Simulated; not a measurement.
Crystal: TaP.

```
CELL_PARAMETERS angstrom
-1.66250 1.66250 5.70070
1.66250 -1.66250 5.70070
1.66250 1.66250 -5.70070
ATOMIC_POSITIONS crystal
Ta 0.74958 0.74958 0.00000
Ta 0.49958 0.99958 0.50000
P 0.16642 0.16642 0.00000
P 0.91642 0.41642 0.50000
```

The cell is a database's computed one.

Base run:

* Program: an electronic-structure code
* Functional: revPBE
* Potentials or basis: built-in PAW
* Cutoff: 420 eV (not typed: the program's choice for these potentials)
* k mesh: 11 × 11 × 11
* Occupations: fermi-dirac, width 0.05 eV
* Spin: no spin polarisation

Its results: band gap on the k mesh none (metal or under the smearing width); pressure 3.8 GPa; largest force 0.012 eV/Å.

Q: After a change of settings the same cell gave: band gap on the k mesh none (metal or under the smearing width); pressure 4.6 GPa; largest force 0.012 eV/Å. Which change was it?
A. functional from revPBE to RPBE
B. functional from revPBE to PBEsol
C. functional from revPBE to BLYP

A: A.

Caveats: spin-orbit coupling is left out, which moves the levels of the heavy elements; the PAW data sets come from PBE, with cores solved anew for the run's functional, which leaves a small shift of forces and pressure.

Run times: 4 timed runs behind this (inputs of 4 atoms) needed 14 to 36 s of wall time each, on 1 to 2 threads of Intel Xeon Platinum 8175M (Skylake/Cascade Lake) or Intel Xeon at 2.3 GHz. The hosts were shared, and the program was a development build.
